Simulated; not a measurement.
Input and command of a calculation (plane waves; scalar-relativistic PAW potentials unless the input names others):

```yaml
crystal:
  lattice:
    - [2.4337104371, -1.4051155808, -0.0047409929]
    - [2.4337104371, 1.4051155808, -0.0047409929]
    - [-1.613485871, 0.0, 4.4012809818]
  atoms:
    - { symbol: Ni, position: [0.0, 0.0, 0.0] }
    - { symbol: O, position: [0.7379984138, 0.7379984138, 0.2140524477] }
    - { symbol: O, position: [0.2620015862, 0.2620015862, 0.7859475523] }
basis:
  ecutwfc: 420
kpoints:
  mp_grid: { grid: [12, 12, 6] }
hamiltonian:
  xc: pbe
  dispersion: d3bj
scf:
  occupations: { method: fixed }
  n_extra_bands: 1
output:
  forces: true
  eigenvalues: true
  stress: true
```

```bash
dft run input.yaml --threads 2 --pin off --max-ram 7168MiB --backend cpu --events-out ev --progress --plain --runs-dir out
```

Abridged log:
```
Basis set: ecut = 420 eV, 579 PW (Γ), exchange–correlation on 40×40×64 points (8 copies of the dense FFT grid, shifted against one another)
Bands: 16, of which v1, the nominal top of the filled ones, is band 15 counted from 1 (14 counted from 0)
Symmetry: 4 space group operations
k-points: 242 of 864
SCF iter   1: F=—  HF=-6972.210341 eV  |F-HF|=—  |Δ(HF+E_count)|=         —  Δρ=1.23e-2  dr2=3.15e-2  ethr=1.77e-3  ⟨swp⟩=4.3  Hψ=15849  notcnv=0
SCF iter   2: F=—  HF=-6972.243564 eV  |F-HF|=—  |Δ(HF+E_count)|=   3.32e-2  Δρ=3.90e-2  dr2=3.49e-1  ethr=1.05e-4  ⟨swp⟩=3.2  Hψ=8842  notcnv=0
SCF iter   3: F=—  HF=-6972.207116 eV  |F-HF|=—  |Δ(HF+E_count)|=   3.64e-2  Δρ=4.86e-3  dr2=4.39e-3  ethr=1.05e-4  ⟨swp⟩=3.5  Hψ=7528  notcnv=0
SCF iter   4: F=—  HF=-6972.206780 eV  |F-HF|=—  |Δ(HF+E_count)|=   3.37e-4  Δρ=9.53e-4  dr2=7.87e-5  ethr=1.46e-5  ⟨swp⟩=2.0  Hψ=6031  notcnv=0
SCF iter   5: F=—  HF=-6972.206802 eV  |F-HF|=—  |Δ(HF+E_count)|=   2.25e-5  Δρ=4.49e-5  dr2=3.06e-7  ethr=2.62e-7  ⟨swp⟩=2.5  Hψ=5859  notcnv=0
SCF iter   6: F=-6972.206802 eV  HF=-6972.206802 eV  |F-HF|=2.98e-8  |Δ(HF+E_count)|=   1.67e-7  Δρ=2.00e-5  dr2=5.98e-8  ethr=3.33e-10  ⟨swp⟩=5.9  Hψ=20122  notcnv=0
SCF 1 converged in 6 iterations: F = -6972.206802 eV  dr2 = 5.98e-8
SCF converged after 6 iterations
Free energy (F): -6972.206802 eV
Harris-Foulkes:  -6972.206802 eV  (|F-HF|=2.98e-8)
Internal energy: -6972.206802 eV  (E = F + TS)
E sigma→0 (E₀):  -6972.206802 eV
Fermi energy:    7.964829 eV
  E_disp       = -0.484592  (pairwise vdW)
--- Forces (eV/Å), atoms counted from 1 ---
  atom   1  Ni     0.00000000     0.00000000     0.00000000
  atom   2  O      0.00003058     0.00000000     0.00006885
  atom   3  O     -0.00003058     0.00000000    -0.00006885
--- Stress (GPa, compression-positive) ---
        0.797925       0.000000      -0.000898
        0.000000       0.796700       0.000000
       -0.000899       0.000000       0.795502
  P = ⅓ Tr σ = 0.7967 GPa (7.967 kbar)
```

Apart from outputs and the relaxation, which only the reference makes, the input differs from a reference run on usual settings in scf.n_extra_bands: not typed → 1. The reference, at the same geometry, ended its own course with pressure 0.80 GPa, largest force 0.000 eV/Å, gap on the mesh 0.92 eV. This run converged in 6 SCF iterations with an energy at zero smearing within 0.01 meV/atom of the reference's, pressure 0.80 GPa, largest force 0.000 eV/Å, gap on the mesh 0.92 eV.

It took 2.8 s on 2 threads of Intel(R) Xeon(R) Processor @ 2.70GHz, on a shared host, peak memory 0.4 GiB.